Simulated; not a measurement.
Ti2Cd, DFT, PBE, all-electron PAW with datasets made for the crystal, scalar-relativistic, run on 1 thread of Arm Neoverse V2 on a shared host.

The cell is COD entry 1525205, as deposited and not checked against the literature; nothing was relaxed.

Command: `dft run input.yaml --threads 1 --pin off --max-ram 4096MiB --backend cpu --events-out ev --progress --plain --runs-dir out`

```yaml
crystal:
  lattice:
    - [-1.4325, 1.4325, 6.71]
    - [1.4325, -1.4325, 6.71]
    - [1.4325, 1.4325, -6.71]
  atoms:
    - { symbol: Ti, position: [0.324, 0.324, 0.0] }
    - { symbol: Ti, position: [0.676, 0.676, 0.0] }
    - { symbol: Cd, position: [0.0, 0.0, 0.0] }
kpoints:
  mp_grid: { grid: [16, 16, 16] }
  band_path:
    path:
      - [0.0, 0.0, 0.0]
      - [0.0, 0.0, 0.5]
      - [0.25, 0.25, 0.25]
      - [0.0, 0.5, 0.0]
      - [0.0, 0.0, 0.0]
      - [0.5, 0.5, -0.5]
      - [0.2613942103, 0.7386057897, -0.2613942103]
      - [-0.2613942103, 0.2613942103, 0.2613942103]
      - [0.0, 0.0, 0.0]
    npoints: 8
scf:
  occupations: { method: fermi_dirac, width: 0.08 }
hamiltonian:
  xc: pbe
  pseudopotentials: { kind: all_electron, datasets: crystal }
output:
  forces: true
  stress: true
  eigenvalues: true
  efg: { contact_densities: true }
```

(1) How large is the problem that the program sets up?

(2) About how long does it take, and how much memory does it use?

(3) And the same cell and mesh by full-potential LAPW, asked for forces, stress, eigenvalues, populations, dos and the same band path, on the same hardware?

(4) And the same cell and mesh by PAW (frozen-core files), asked for forces, stress, eigenvalues, efg, populations, bader, dos, write_density, write_potential, elf and the same band path, on the same hardware?

## Answers

(1) 349 irreducible k-points, 533 plane waves at Γ, 19 bands.

(2) 50 s of wall time for 10 SCF iterations, with a peak of 1.1 GiB. Times on shared machines scatter by tens of per cent.

(3) 2.2 min, peak memory 1.4 GiB.

(4) 52 s, peak memory 0.66 GiB.
